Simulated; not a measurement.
## Li2BeF4 — quadrupolar parameters

The cell is a COD entry whose atoms were relaxed with PBE, the cell held.

Space group R-3:H (No. 148); a = 13.2900, c = 8.9100 Å, γ = 120.00°.

```csv
site,Wyckoff,site symmetry,x,y,z
Li1,18f,1,0.9787,0.7849,0.5812
Li7,18f,1,0.3167,0.4593,0.5818
Be,18f,1,0.9848,0.7888,0.2496
F19,18f,1,0.6608,0.0096,0.5819
F25,18f,1,0.1115,0.8952,0.2521
F31,18f,1,0.5916,0.1306,0.4368
F37,18f,1,0.9179,0.7914,0.3933
```

One atom of each set is listed; the run and its k-mesh use a cell of 42 atoms with edges of 8.23, 8.23, 8.23 Å.

Computed with an electronic-structure code: DFT, PBE, plane waves and PAW, scalar-relativistic, 420 eV cutoff, Γ-centred 3×3×3 k-points, Fermi–Dirac smearing 0.02 eV.

Conventions: |V_zz| ≥ |V_yy| ≥ |V_xx|, η = (V_xx − V_yy)/V_zz, C_Q = eQV_zz/h.

Li-6: I = 1, Q = -0.8080 mb; 9Be: I = 3/2, Q = 52.88 mb. Q values from Pyykkö, Mol. Phys. 116, 1328 (2018).

Task: Give the quadrupolar parameters of the distinct sites.

Result: 

```
site  atoms                                               first shell  V_zz (10²¹ V/m²)     η  C_Q (MHz)
 Li1      6                    4 F at 1.85–1.89 Å; also 1 F at 2.96 Å             0.051  0.97     -0.001
 Li7      6                                        4 F at 1.85–1.86 Å            -0.030  0.77      0.001
  Be      6                                        4 F at 1.56–1.57 Å             0.039  0.96      0.050
 F19      6                       1 Be at 1.56 Å, 2 Li at 1.85–1.86 Å              6.39  0.52          –
 F25      6  1 Be at 1.57 Å, 2 Li at 1.85–1.86 Å; also 1 Li at 2.96 Å              5.89  0.59          –
 F31      6                       1 Be at 1.56 Å, 2 Li at 1.85–1.86 Å              6.16  0.51          –
 F37      6                       1 Be at 1.57 Å, 2 Li at 1.88–1.89 Å              6.24  0.52          –
```

At F19, F25, F31 and F37 V_zz points along its shortest bond, to Be (within 3°) in each case.

F has no stable isotope with a ground-state quadrupole moment in the table, so no C_Q is given.

With these PAW files V_zz is typically within 2 to 3 % of all-electron values, but misses above 10 % occur on Li. Where η is near 1 the sign of V_zz means little.

Run time: the run behind this (42 atoms in its input) took 92 s on one thread of Arm Neoverse V2. Command: `dft run input.yaml --threads 1 --pin off --max-ram 3072MiB --backend cpu --events-out ev --progress --plain --runs-dir out`. The host was shared with other jobs. The program was a development build.
